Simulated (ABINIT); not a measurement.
# HgS (F-43m) in ABINIT: settings compared

Aim: see how the results for HgS move with the level of theory and the settings. Levels: rPW86PBE, WC, LDA, revPBE. Tasks: band structure.

Program: ABINIT 10.8.3 (patched build). These are calculated values, not measurements. Logs are shortened: lines on timing, memory, paths and dates and some standing lists are left out, and cuts for length are marked. The log counts tension as positive stress, the text compression.

## Step 1: The structure

Symmetry: F-43m, No. 216, cubic system. The conventional cell has a = 5.852 Å, b = 5.852 Å, c = 5.852 Å, α = 90.00°, β = 90.00°, γ = 90.00°. Hg (site symmetry -43m) has 4 S at 2.53 Å as nearest neighbours. Around S (site symmetry -43m) lie 4 Hg at 2.53 Å.

Measurements of this composition are mostly on another form, of space group No. 152.

## Step 2: Band structure, rPW86PBE

run.abi

```
ndtset 2

pp_dirpath "./"
pseudos "Hg.upf, S.upf"

acell 3*1.0 Angstrom
rprim
     0.0000000000     2.9258500000     2.9258500000
     2.9258500000     0.0000000000     2.9258500000
     2.9258500000     2.9258500000     0.0000000000
ntypat 2
znucl 80 16
natom 2
typat 1 2
xred
     0.0000000000     0.0000000000     0.0000000000
     0.7500000000     0.7500000000     0.7500000000

ecut 897.975746 eV

ixc -144130

occopt 3
tsmear 0.05 eV

nstep 100

iomode 3
prtwf 0
prteig 0
prtebands 0
enunit 2
prtden1 1

kptopt1 1
ngkpt1 8 8 8
nshiftk1 1
shiftk1 0.0 0.0 0.0
nband1 17
tolvrs1 1.0e-10

iscf2 -2
getden2 1
nband2 21
nbdbuf2 2
tolwfr2 1.0e-12
kptopt2 -9
ndivsm2 6
prteig2 1
prtvol2 -3
kptbounds2
     0.0000000000     0.0000000000     0.0000000000
     0.5000000000     0.0000000000     0.5000000000
     0.5000000000     0.2500000000     0.7500000000
     0.3750000000     0.3750000000     0.7500000000
     0.0000000000     0.0000000000     0.0000000000
     0.5000000000     0.5000000000     0.5000000000
     0.6250000000     0.2500000000     0.6250000000
     0.5000000000     0.2500000000     0.7500000000
     0.5000000000     0.5000000000     0.5000000000
     0.3750000000     0.3750000000     0.7500000000
```

Potentials or basis: PseudoDojo NC SR PBE v0.4.1 standard.

Command:

```
$ abinit run.abi > log 2>&1
```

run.abo:

```text
.Version 10.8.3 of ABINIT
 DATASET    1 : space group F-4 3 m (#216); Bravais cF (face-center cubic)
================================================================================
 Values of the parameters that define the memory need for DATASET  1.
     intxc =       0    ionmov =       0      iscf =       7    lmnmax =       7
     lnmax =       7     mgfft =      45  mpssoang =       4    mqgrid =    3001
     natom =       2  nloc_mem =       1    nspden =       1   nspinor =       1
    nsppol =       1      nsym =      24    n1xccc =    2501    ntypat =       2
    occopt =       3   xclevel =       2
       mpw =        3080          nfft =       91125          nkpt =          29
================================================================================
================================================================================

 DATASET    2 : space group F-4 3 m (#216); Bravais cF (face-center cubic)
================================================================================
 Values of the parameters that define the memory need for DATASET  2.
     intxc =       0    ionmov =       0      iscf =      -2    lmnmax =       7
     lnmax =       7     mgfft =      45  mpssoang =       4    mqgrid =    3001
     natom =       2  nloc_mem =       1    nspden =       1   nspinor =       1
    nsppol =       1      nsym =      24    n1xccc =    2501    ntypat =       2
    occopt =       3   xclevel =       2
       mpw =        3101          nfft =       91125          nkpt =         103
================================================================================
================================================================================

--------------------------------------------------------------------------------
------------- Echo of variables that govern the present computation ------------
--------------------------------------------------------------------------------
 -outvars: echo values of preprocessed input variables --------
            acell      1.8897261259E+00  1.8897261259E+00  1.8897261259E+00 Bohr
              amu      2.00590000E+02  3.20660000E+01
             ecut      3.30000000E+01 Hartree
           enunit           2
           getden1          0
           getden2          1
             iscf1          7
             iscf2         -2
              ixc     -144130
           jdtset        1    2
           kptopt1          1
           kptopt2         -9
         kptrlatt        8    0    0      0    8    0      0    0    8
          kptrlen1     6.25541186E+01
          kptrlen2     3.00000000E+01
            natom           2
            nband1         17
[... 1503 lines left out ...]
  -4.01661   -2.11737   -2.11736   -2.11735   -0.27217   -0.05818   -0.05210   -0.03863
  -0.03176   -0.01641    0.00581    0.09553    0.13437    0.30615    0.38162    0.46306
   0.47964    0.55075    0.61340    0.66950    0.71393
 kpt# 101, nband= 21, wtk=  1.00000, kpt=  0.4000  0.4000  0.7000 (reduced coord)
  -4.01661   -2.11737   -2.11736   -2.11735   -0.27141   -0.05807   -0.05055   -0.03942
  -0.03165   -0.01472    0.00655    0.08938    0.12997    0.31054    0.37514    0.47137
   0.48854    0.53899    0.61360    0.67920    0.72786
 kpt# 102, nband= 21, wtk=  1.00000, kpt=  0.3875  0.3875  0.7250 (reduced coord)
  -4.01661   -2.11737   -2.11736   -2.11735   -0.27081   -0.05812   -0.04923   -0.04026
  -0.03140   -0.01253    0.00589    0.08621    0.12597    0.31279    0.36912    0.48055
   0.49678    0.52987    0.61562    0.68401    0.72424
 kpt# 103, nband= 21, wtk=  1.00000, kpt=  0.3750  0.3750  0.7500 (reduced coord)
  -4.01661   -2.11737   -2.11736   -2.11735   -0.27044   -0.05835   -0.04826   -0.04125
  -0.03100   -0.01075    0.00496    0.08609    0.12261    0.31347    0.36326    0.48693
   0.50381    0.52662    0.61945    0.68242    0.71106
 Eigenvalues (   eV  ) for nkpt= 103  k points:
 kpt#   1, nband= 21, wtk=  1.00000, kpt=  0.0000  0.0000  0.0000 (reduced coord)
-109.29743  -57.61586  -57.61586  -57.61586   -8.06898   -1.82973   -1.82973   -1.82973
  -0.92084   -0.92084    4.70266    5.21750    5.21750    5.21750   11.22092   11.22092
  11.22092   15.11172   16.72213   16.72213   18.20534
 kpt#   2, nband= 21, wtk=  1.00000, kpt=  0.0294  0.0000  0.0294 (reduced coord)
-109.29743  -57.61586  -57.61586  -57.61585   -8.06312   -1.83073   -1.82565   -1.82565
  -0.92284   -0.91952    4.55944    5.19393    5.19393    5.36689   11.15545   11.24709
  11.24709   15.20942   16.55969   16.72059   18.25224
 kpt#   3, nband= 21, wtk=  1.00000, kpt=  0.0588  0.0000  0.0588 (reduced coord)
-109.29743  -57.61587  -57.61586  -57.61586   -8.04570   -1.83348   -1.81345   -1.81345
  -0.92870   -0.91559    4.29882    5.12479    5.12479    5.64521   10.97770   11.32443
  11.32443   15.47913   16.18170   16.71602   18.35225
 kpt#   4, nband= 21, wtk=  1.00000, kpt=  0.0882  0.0000  0.0882 (reduced coord)
-109.29743  -57.61590  -57.61587  -57.61587   -8.01721   -1.83729   -1.79329   -1.79329
  -0.93802   -0.90918    4.01761    5.01451    5.01451    5.95320   10.72796   11.44972
  11.44972   15.65052   15.95843   16.70855   18.49506
 kpt#   5, nband= 21, wtk=  1.00000, kpt=  0.1176  0.0000  0.1176 (reduced coord)
[... 381 lines left out ...]
  -0.86429   -0.44642    0.15808    2.59958    3.65646    8.33073   10.38453   12.60038
  13.05163   14.98680   16.69159   18.21797   19.42692
 kpt# 101, nband= 21, wtk=  1.00000, kpt=  0.4000  0.4000  0.7000 (reduced coord)
-109.29742  -57.61656  -57.61635  -57.61610   -7.38532   -1.58010   -1.37555   -1.07279
  -0.86130   -0.40058    0.17811    2.43211    3.53655    8.45015   10.20804   12.82667
  13.29375   14.66671   16.69698   18.48210   19.80611
 kpt# 102, nband= 21, wtk=  1.00000, kpt=  0.3875  0.3875  0.7250 (reduced coord)
-109.29742  -57.61655  -57.61637  -57.61612   -7.36900   -1.58155   -1.33973   -1.09564
  -0.85438   -0.34107    0.16036    2.34591    3.42769    8.51150   10.04419   13.07641
  13.51802   14.41840   16.75197   18.61274   19.70763
 kpt# 103, nband= 21, wtk=  1.00000, kpt=  0.3750  0.3750  0.7500 (reduced coord)
-109.29742  -57.61657  -57.61637  -57.61613   -7.35913   -1.58778   -1.31322   -1.12243
  -0.84353   -0.29249    0.13501    2.34266    3.33632    8.53007    9.88490   13.25003
  13.70938   14.33012   16.85616   18.56966   19.34899

== END DATASET(S) ==============================================================
================================================================================

 -outvars: echo values of variables after computation  --------
            acell      1.8897261259E+00  1.8897261259E+00  1.8897261259E+00 Bohr
           etotal1    -1.7785337393E+02
            fcart1     1.2174978965E-29  1.2174978965E-29 -3.6524936895E-29
                      -1.2174978965E-29 -1.2174978965E-29  3.6524936895E-29
            rprim      0.0000000000E+00  2.9258500000E+00  2.9258500000E+00
                       2.9258500000E+00  0.0000000000E+00  2.9258500000E+00
                       2.9258500000E+00  2.9258500000E+00  0.0000000000E+00
           strten1    -2.5096962932E-04 -2.5096962932E-04 -2.5096962932E-04
                       0.0000000000E+00  0.0000000000E+00  0.0000000000E+00
           xangst      0.0000000000E+00  0.0000000000E+00  0.0000000000E+00
                       4.3887750000E+00  4.3887750000E+00  4.3887750000E+00
             xred      0.0000000000E+00  0.0000000000E+00  0.0000000000E+00
                       7.5000000000E-01  7.5000000000E-01  7.5000000000E-01
 Calculation completed.
```

It took 3.7 min on 1 thread of Arm Neoverse V1, shared host; peak memory 0.18 GiB.

Results:

```yaml
Free_energy: -4839.6369 eV
Pressure: 7.4 GPa
Band_gap_on_the_k_mesh: none (metal or under the smearing width)
Valence_electrons_inside_the_program's_atomic_spheres: Hg 16.48; S 3.88
```

Levels at the corners of the path, in eV from the Fermi level:
```tsv
point	band 11	band 12	band 13	band 14	band 15	band 16
Γ	-0.57	-0.06	-0.06	-0.06	5.95	5.95
X	-4.89	-2.39	-2.39	3.15	3.32	8.35
W	-5.18	-2.88	-2.38	3.75	5.20	6.66
K	-5.14	-2.93	-1.94	3.25	4.61	7.97
Γ	-0.57	-0.06	-0.06	-0.06	5.95	5.95
L	-5.57	-1.03	-1.03	1.51	6.68	6.68
U	-5.14	-2.93	-1.94	3.25	4.61	7.97
W	-5.18	-2.88	-2.38	3.75	5.20	6.66
L	-5.57	-1.03	-1.03	1.51	6.68	6.68
K	-5.14	-2.93	-1.94	3.25	4.61	7.97
```

Caveat: the potentials were made for another functional, which shifts forces and pressure; spin-orbit coupling is left out, which moves the levels of the heavy elements.

## Step 3: Band structure, WC

run.abi: that of step 2 with these lines changed.

```diff
@@ -5,7 +5,7 @@
 
-acell 3*1.0 Angstrom
+acell 3*1.0
 rprim
-     0.0000000000     2.9258500000     2.9258500000
-     2.9258500000     0.0000000000     2.9258500000
-     2.9258500000     2.9258500000     0.0000000000
+     0.0000000000     5.5290551817     5.5290551817
+     5.5290551817     0.0000000000     5.5290551817
+     5.5290551817     5.5290551817     0.0000000000
 ntypat 2
@@ -18,8 +18,8 @@
 
-ecut 897.975746 eV
+ecut 33.0
 
-ixc -144130
+ixc 23
 
 occopt 3
-tsmear 0.05 eV
+tsmear 0.00183747
 
@@ -31,3 +31,2 @@
 prtebands 0
-enunit 2
 prtden1 1
@@ -47,3 +46,3 @@
 kptopt2 -9
-ndivsm2 6
+ndivsm2 8
 prteig2 1
```

Potentials or basis: PseudoDojo NC SR PBEsol v0.4.1 standard.

Command:

```
$ abinit run.abi > log 2>&1
```

It took 4.7 min on 1 thread of Arm Neoverse V1, shared host; peak memory 0.21 GiB.

Results (log left out):

```yaml
Free_energy: -4836.0464 eV
Pressure: 0.9 GPa
Band_gap_on_the_k_mesh: none (metal or under the smearing width)
Valence_electrons_inside_the_program's_atomic_spheres: Hg 16.48; S 3.84
```

Levels at the corners of the path, in eV from the Fermi level:
| point | band 11 | band 12 | band 13 | band 14 | band 15 | band 16 |
| --- | --- | --- | --- | --- | --- | --- |
| Γ | -0.63 | -0.06 | -0.06 | -0.06 | 5.84 | 5.84 |
| X | -4.97 | -2.42 | -2.42 | 3.09 | 3.21 | 8.27 |
| W | -5.27 | -2.93 | -2.42 | 3.71 | 5.11 | 6.56 |
| K | -5.21 | -2.98 | -1.97 | 3.19 | 4.53 | 7.89 |
| Γ | -0.63 | -0.06 | -0.06 | -0.06 | 5.84 | 5.84 |
| L | -5.65 | -1.05 | -1.05 | 1.43 | 6.59 | 6.59 |
| U | -5.21 | -2.98 | -1.97 | 3.19 | 4.53 | 7.89 |
| W | -5.27 | -2.93 | -2.42 | 3.71 | 5.11 | 6.56 |
| L | -5.65 | -1.05 | -1.05 | 1.43 | 6.59 | 6.59 |
| K | -5.21 | -2.98 | -1.97 | 3.19 | 4.53 | 7.89 |

Caveat: the potentials were made for another functional, which shifts forces and pressure; spin-orbit coupling is left out, which moves the levels of the heavy elements.

## Step 4: Band structure, LDA

run.abi: that of step 3 with these lines changed.

```diff
@@ -5,7 +5,7 @@
 
-acell 3*1.0
+acell 7.8192648251 7.8192648251 7.8192648251
 rprim
-     0.0000000000     5.5290551817     5.5290551817
-     5.5290551817     0.0000000000     5.5290551817
-     5.5290551817     5.5290551817     0.0000000000
+     0.0000000000     0.7071067812     0.7071067812
+     0.7071067812     0.0000000000     0.7071067812
+     0.7071067812     0.7071067812     0.0000000000
 ntypat 2
@@ -18,5 +18,5 @@
 
-ecut 33.0
+ecut 30.0
 
-ixc 23
+ixc 7
 
@@ -31,2 +31,3 @@
 prtebands 0
+enunit 1
 prtden1 1
```

Potentials or basis: PseudoDojo NC SR LDA v0.4 stringent.

Command:

```
$ abinit run.abi > log 2>&1
```

run.abo:

```text
.Version 10.8.3 of ABINIT
 DATASET    1 : space group F-4 3 m (#216); Bravais cF (face-center cubic)
================================================================================
 Values of the parameters that define the memory need for DATASET  1.
     intxc =       0    ionmov =       0      iscf =       7    lmnmax =       7
     lnmax =       7     mgfft =      40  mpssoang =       4    mqgrid =    3001
     natom =       2  nloc_mem =       1    nspden =       1   nspinor =       1
    nsppol =       1      nsym =      24    n1xccc =    2501    ntypat =       2
    occopt =       3   xclevel =       1
       mpw =        2691          nfft =       64000          nkpt =          29
================================================================================
================================================================================

 DATASET    2 : space group F-4 3 m (#216); Bravais cF (face-center cubic)
[... 1973 lines left out ...]
 kpt# 139, nband= 21, wtk=  1.00000, kpt=  0.3750  0.3750  0.7500 (reduced coord)
-109.73044  -57.93610  -57.93590  -57.93567   -7.65101   -2.00267   -1.72175   -1.53238
  -1.24459   -0.69146   -0.30229    1.94931    2.97380    8.07578    9.41460   12.73714
  13.24770   13.83159   16.40641   18.11784   18.88740

== END DATASET(S) ==============================================================
================================================================================

 -outvars: echo values of variables after computation  --------
            acell      7.8192648251E+00  7.8192648251E+00  7.8192648251E+00 Bohr
           etotal1    -1.7779043640E+02
            fcart1     1.1414042787E-30 -3.8046809290E-31 -3.8046809290E-31
                      -1.1414042787E-30  3.8046809290E-31  3.8046809290E-31
            rprim      0.0000000000E+00  7.0710678120E-01  7.0710678120E-01
                       7.0710678120E-01  0.0000000000E+00  7.0710678120E-01
                       7.0710678120E-01  7.0710678120E-01  0.0000000000E+00
           strten1     5.1410824989E-05  5.1410824989E-05  5.1410824989E-05
                       0.0000000000E+00  0.0000000000E+00  0.0000000000E+00
           xangst      0.0000000000E+00  0.0000000000E+00  0.0000000000E+00
                       4.3887749971E+00  4.3887749971E+00  4.3887749971E+00
             xred      0.0000000000E+00  0.0000000000E+00  0.0000000000E+00
                       7.5000000000E-01  7.5000000000E-01  7.5000000000E-01
 Calculation completed.
```

It took 3.4 min on 1 thread of Arm Neoverse V1, shared host; peak memory 0.18 GiB.

Results:

```
Free energy                                           : -4837.9242 eV
Pressure                                              : -1.5 GPa
Band gap on the k mesh                                : none (metal or under the smearing width)
Valence electrons inside the program's atomic spheres : Hg 16.51; S 3.85
```

Levels at the corners of the path, in eV from the Fermi level:
```
point  band 9  band 10  band 11  band 12  band 13  band 14  band 15  band 16  band 17  band 18
    Γ   -6.27    -6.27    -0.73    -0.06    -0.06    -0.06     5.79     5.79     5.79     9.53
    X   -6.11    -5.85    -5.01    -2.43    -2.43     3.03     3.14     8.16     9.99     9.99
    W   -6.34    -5.49    -5.31    -2.95    -2.43     3.66     5.06     6.49     7.55    10.36
    K   -6.19    -5.64    -5.25    -3.00    -1.97     3.13     4.47     7.79     8.30     8.88
    Γ   -6.27    -6.27    -0.73    -0.06    -0.06    -0.06     5.79     5.79     5.79     9.53
    L   -6.20    -5.87    -5.68    -1.05    -1.05     1.35     6.54     6.54     6.62     9.76
    U   -6.19    -5.64    -5.25    -3.00    -1.97     3.13     4.47     7.79     8.30     8.88
    W   -6.34    -5.49    -5.31    -2.95    -2.43     3.66     5.06     6.49     7.55    10.36
    L   -6.20    -5.87    -5.68    -1.05    -1.05     1.35     6.54     6.54     6.62     9.76
    K   -6.19    -5.64    -5.25    -3.00    -1.97     3.13     4.47     7.79     8.30     8.88
```

Caveat: spin-orbit coupling is left out, which moves the levels of the heavy elements.

## Step 5: Band structure, revPBE

run.abi: that of step 4 with these lines changed.

```diff
@@ -1,11 +1,14 @@
+# Datasets: ground state, then fixed potential
 ndtset 2
 
+# Pseudopotentials
 pp_dirpath "./"
-pseudos "Hg.upf, S.upf"
+pseudos "Hg.GGA_PBE-JTH.xml, S.GGA_PBE-JTH.xml"
 
-acell 7.8192648251 7.8192648251 7.8192648251
+# Structure
+acell 3*1.0
 rprim
-     0.0000000000     0.7071067812     0.7071067812
-     0.7071067812     0.0000000000     0.7071067812
-     0.7071067812     0.7071067812     0.0000000000
+     0.0000000000     5.5290551817     5.5290551817
+     5.5290551817     0.0000000000     5.5290551817
+     5.5290551817     5.5290551817     0.0000000000
 ntypat 2
@@ -18,6 +21,10 @@
 
-ecut 30.0
+# Plane-wave basis
+ecut 20.0
+pawecutdg 40.0
 
-ixc 7
+# Exchange and correlation
+ixc 14
 
+# Bands and occupations
 occopt 3
@@ -25,4 +32,6 @@
 
+# SCF cycle
 nstep 100
 
+# Output
 iomode 3
@@ -33,3 +42,7 @@
 prtden1 1
+prtvha1 1
+prtvclmb1 1
+prtpot1 1
 
+# Dataset 1
 kptopt1 1
@@ -38,8 +51,9 @@
 shiftk1 0.0 0.0 0.0
-nband1 17
-tolvrs1 1.0e-10
+nband1 13
+tolvrs1 1.0e-9
 
+# Dataset 2: bands along G-X-W-K-G-L-U-W-L-K
 iscf2 -2
 getden2 1
-nband2 21
+nband2 17
 nbdbuf2 2
@@ -49,3 +63,2 @@
 prteig2 1
-prtvol2 -3
 kptbounds2
```

Potentials or basis: JTH PAW PBE v2.0.

Command:

```
$ abinit run.abi > log 2>&1
```

It took 2.2 min on 1 thread of Arm Neoverse V1, shared host; peak memory 0.16 GiB.

The run converged. Its results:

```
Free energy                                           : -1428.0954 eV
Pressure                                              : 5.9 GPa
Band gap on the k mesh                                : none (metal or under the smearing width)
Valence electrons inside the program's atomic spheres : Hg 9.98; S 3.54
```

Levels at the corners of the path, in eV from the Fermi level:
```tsv
point	band 6	band 7	band 8	band 9	band 10	band 11	band 12	band 13
Γ	-6.25	-0.41	-0.06	-0.06	-0.06	5.99	5.99	5.99
X	-5.81	-4.91	-2.38	-2.38	3.22	3.50	8.67	10.26
W	-5.47	-5.20	-2.85	-2.37	3.79	5.37	6.79	8.00
K	-5.60	-5.15	-2.91	-1.94	3.33	4.77	8.26	8.52
Γ	-6.25	-0.41	-0.06	-0.06	-0.06	5.99	5.99	5.99
L	-5.84	-5.54	-1.03	-1.03	1.62	6.74	6.74	7.04
U	-5.60	-5.15	-2.91	-1.94	3.33	4.77	8.26	8.52
W	-5.47	-5.20	-2.85	-2.37	3.79	5.37	6.79	8.00
L	-5.84	-5.54	-1.03	-1.03	1.62	6.74	6.74	7.04
K	-5.60	-5.15	-2.91	-1.94	3.33	4.77	8.26	8.52
```

Caveat: the PAW data sets were made with another functional, which shifts forces and pressure a little; spin-orbit coupling is left out, which moves the levels of the heavy elements.

## Step 6: The runs side by side

| level | potentials or basis | cutoff (eV) | fine-grid cutoff | gap on the mesh (eV) | pressure (GPa) |
| --- | --- | --- | --- | --- | --- |
| rPW86PBE | PseudoDojo NC SR PBE v0.4.1 standard | 898 | - | none | 7.4 |
| WC | PseudoDojo NC SR PBEsol v0.4.1 standard | 898 | - | none | 0.9 |
| LDA | PseudoDojo NC SR LDA v0.4 stringent | 816 | - | none | -1.5 |
| revPBE | JTH PAW PBE v2.0 | 544 | 1088.46 eV | none | 5.9 |

Alike in all rows: task band structure; no spin polarisation; cell as given; k mesh 8 × 8 × 8; smearing fermi-dirac 0.05 eV.

Caveats: spin-orbit coupling is left out, which moves the levels of the heavy elements; the potentials were made for another functional, which shifts forces and pressure (some runs); the PAW data sets were made with another functional, which shifts forces and pressure a little (some runs).

Total energies depend on the potentials used, so only differences within one code and one set of settings carry meaning.
